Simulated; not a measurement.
Crystal: TaRu.

```
CELL_PARAMETERS angstrom
3.18700 0.00000 0.00000
0.00000 3.18700 0.00000
0.00000 0.00000 3.18700
ATOMIC_POSITIONS crystal
Ta 0.50000 0.50000 0.50000
Ru 0.00000 0.00000 0.00000
```

Below is the output of the program for this cell. Logs are shortened: lines on timing, memory, paths and dates and some standing lists are left out, and cuts for length are marked.

```text
Warning: RAYON_NUM_THREADS=2 ignored (pool sized by the plan → 2); use --threads N
Engine: dft, x86_64-unknown-linux-gnu
Pseudopotentials: kind: paw
Pseudopotential: Ta, paw, valence charge 13, recommended cutoff 420 eV (normal), Ta.paw
Pseudopotential: Ru, paw, valence charge 16, recommended cutoff 420 eV (normal), Ru.paw
Functional definition: PBEsol
  exchange = pbesol_x
  correlation = pbesol_c
Crystal: 2 atoms, lattice volume = 32.370 Å³
Basis set: ecut = 420 eV, 619 PW (Γ), exchange–correlation on 48×48×48 points (8 copies of the dense FFT grid, shifted against one another)
Bands: 19, of which v1, the nominal top of the filled ones, is band 15 counted from 1 (14 counted from 0)
Symmetry: 48 space group operations
Space group: Pm-3m (ITA 221), of the structure as read, at distance tolerance 3.2e-5 Å
k-points: 35 of 512
Non-local potential: Ta, projectors of the file, l = 0: 3, l = 1: 2, l = 2: 2, l = 3: 1
Non-local potential: Ru, projectors of the file, l = 0: 3, l = 1: 2, l = 2: 2, l = 3: 1
PAW form: soft (Blöchl's): semilocal exchange-correlation on the pseudo side does not see the compensation charge
PAW frozen core: Ta, regenerated for the run's functional, and the local potential with it (the file was generated under x = pbe(κ = 0.804, μ = 0.2195149727645171), c = pbe(β = 0.06672455060314922))
PAW frozen core: Ru, regenerated for the run's functional, and the local potential with it (the file was generated under x = pbe(κ = 0.804, μ = 0.2195149727645171), c = pbe(β = 0.06672455060314922))
PAW one-centre angular grid: Ta, 590 points (default); XC on 64 Gauss nodes
PAW one-centre angular grid: Ru, 590 points (default); XC on 64 Gauss nodes
Initial density: superposition of atomic densities (neutral atoms: chi_scale 0, normalization atom), corrected by the library's trained network
Initial wavefunctions: pseudopotential atomic-orbital guess
Functional: x = pbesol(κ = 0.804, μ = 0.12345679012345678), c = pbesol(β = 0.046)
SCF iter   1: F=—  HF=-15623.484646 eV  |F-HF|=—  |Δ(HF+E_count)|=         —  Δρ=1.08e-2  dr2=5.55e-2  ethr=1.77e-3  ⟨swp⟩=5.5  Hψ=2868  notcnv=0
preconditioner: auto → none  [metal: Δε(μ)=0.028 eV  Ē_g=5.419 eV  σ=0.050 eV  W_gap=0.14  n_scr=6 (ndim 8)  ℏωp=23.5 eV  f_vac=0.000  D(μ)=3.42/eV (n_scr^D=32)  sad-step TF]
SCF iter   2: F=—  HF=-15623.481573 eV  |F-HF|=—  |Δ(HF+E_count)|=   3.07e-3  Δρ=6.42e-3  dr2=2.18e-2  ethr=1.92e-4  ⟨swp⟩=1.4  Hψ=960  notcnv=0
SCF iter   3: F=—  HF=-15623.479480 eV  |F-HF|=—  |Δ(HF+E_count)|=   2.09e-3  Δρ=1.20e-3  dr2=5.55e-4  ethr=7.52e-5  ⟨swp⟩=1.1  Hψ=667  notcnv=0
[... 59 lines left out ...]
Harris-Foulkes:  -15623.293274 eV  (|F-HF|=3.64e-12)
Internal energy: -15623.269223 eV  (E = F + TS)
E sigma→0 (E₀):  -15623.281249 eV
Entropy (-TS):   -0.024051 eV (-12.025 meV/atom)
Fermi energy:    24.468757 eV
--- Per-component energies (eV) ---
  E_band       = -97.267120
  E_kinetic    = 890.192621
  E_local      = -1750.148067  (includes V_loc(G=0)·N_el)
  E_nonlocal   = 364.049233
  E_hartree    = 592.627054
  E_xc         = -410.057404
  E_vxc        = -447.198541  (∫ρ·V_xc dr)
  E_paw        = -11673.355098  (= ΣΔE_a)
  E_vpaw       = -339.416424  (= ΣTr[D̂ρ^β])
  E_aug_tail   = -0.000040  (compensation charges beyond the density's cutoff)
  E_ewald      = -3637.044465
  E_core_change = 0.466942  (= ΣΔE_core)
  E_smearing   = -0.024051  (= −TS)
  E_closure    = -0.000000  (closes the sum)
  Σ components = -15623.293274   (vs F -15623.293274, Δ=0.00e0)
--- Forces (eV/Å), atoms counted from 1 ---
  atom   1  Ta    -0.00000000     0.00000000     0.00000000
  atom   2  Ru     0.00000000     0.00000000     0.00000000
  max |Σ_I F_I| component: 1.74e-29 eV/Å
--- Stress (GPa, compression-positive) ---
       29.977903      -0.000000      -0.000000
       -0.000000      29.977903      -0.000000
       -0.000000      -0.000000      29.977903
  P = ⅓ Tr σ = 29.9779 GPa (299.779 kbar)
--- Band table (eV; the first three rows and the last of 35) ---
  k-point 0: bands = ["-48.9036", "-43.8920", "-18.9298", "-18.9298", "-18.9298", "-10.2659", "-10.2659", "-10.2659", "14.9181", "17.4385", "17.4385", "21.6514", "21.6514", "21.6514", "25.5549", "25.5549", "29.2230", "29.2230", "29.2230"]
  k-point 1: bands = ["-48.9009", "-43.8901", "-18.9515", "-18.9249", "-18.9249", "-10.3471", "-10.2678", "-10.2678", "15.3156", "17.6349", "17.7666", "21.6208", "21.6208", "21.7839", "25.0567", "25.7311", "27.9899", "27.9899", "28.9214"]
  k-point 2: bands = ["-48.8943", "-43.8854", "-19.0035", "-18.9131", "-18.9131", "-10.5388", "-10.2722", "-10.2722", "16.3977", "18.2084", "18.5826", "21.5894", "21.5894", "22.1447", "23.8279", "26.0889", "26.1856", "26.1856", "28.1757"]
  k-point 34: bands = ["-48.8589", "-43.8301", "-19.0527", "-19.0527", "-19.0527", "-10.7068", "-10.7068", "-10.7068", "20.2476", "20.2476", "20.2476", "21.0369", "21.0369", "21.0369", "24.1660", "24.1660", "29.4401", "29.4401", "32.4156"]
--- Relaxed structure (4 steps of the walk, 4 accepted, 1 SCFs on fresh bases) ---
  F+E_penalty+E_count = -15623.29327401 eV   max|allowed force component| = 8.152e-30 eV/Å   (the final SCF, on the basis selected at the relaxed cell)
  cell:  # Å, volume = 28.3023 Å³
    - [3.0474788324519455, 1.592904558170276e-33, 1.4765462906968809e-33]
    - [1.5287068933573683e-33, 3.0474788324519455, 0.0]
    - [1.348150961071065e-33, 0.0, 3.0474788324519455]
  atoms:
    - { symbol: Ta, position: [0.49999999999999994, 0.49999999999999994, 0.49999999999999994] }
    - { symbol: Ru, position: [3.222976583013892e-34, -2.8956430238015355e-35, -5.0359009109592517e-36] }
```

Question: Write the input and the command behind it.

Answer: Relaxation of cell and atoms with PBEsol, no spin polarisation. The files as run (others can give the same):

input.yaml
```yaml
crystal:
  lattice:
    - [3.187, 0.0, 0.0]
    - [0.0, 3.187, 0.0]
    - [0.0, 0.0, 3.187]
  atoms:
    - { symbol: Ta, position: [0.5, 0.5, 0.5] }
    - { symbol: Ru, position: [0.0, 0.0, 0.0] }
hamiltonian:
  xc: pbesol
  pseudopotentials: { kind: paw }
kpoints:
  mp_grid: { grid: [8, 8, 8] }
scf:
  occupations: { method: fermi_dirac, width: 0.05 }
output:
  forces: true
  stress: true
  eigenvalues: true
  write_density: true
  write_potential: true
  elf: true
  volumetric_format: npy
relax:
  f_tol: 0.01
  max_steps: 40
  cell: { stress_tol: 0.05, p_target: 30.0 }
```

Potentials or basis: built-in PAW.
Launch:
```console
$ dft run input.yaml --threads 2 --pin off --max-ram 5632MiB --backend cpu --events-out ev --progress --plain --runs-dir out
```

Caveat: the plane-wave basis is chosen anew once the cell has moved, so the energies of steps on either side of that aren't comparable; the PAW data sets come from PBE, with cores solved anew for the run's functional, which leaves a small shift of forces and pressure.

Time and hardware: the PBEsol cell relaxation behind this (2 atoms in its input) needed 3.8 s of wall time on 2 threads of AMD EPYC 7R13 (Zen 3), with a peak memory of 0.38 GiB. The host was shared with other jobs. The program was a development build.
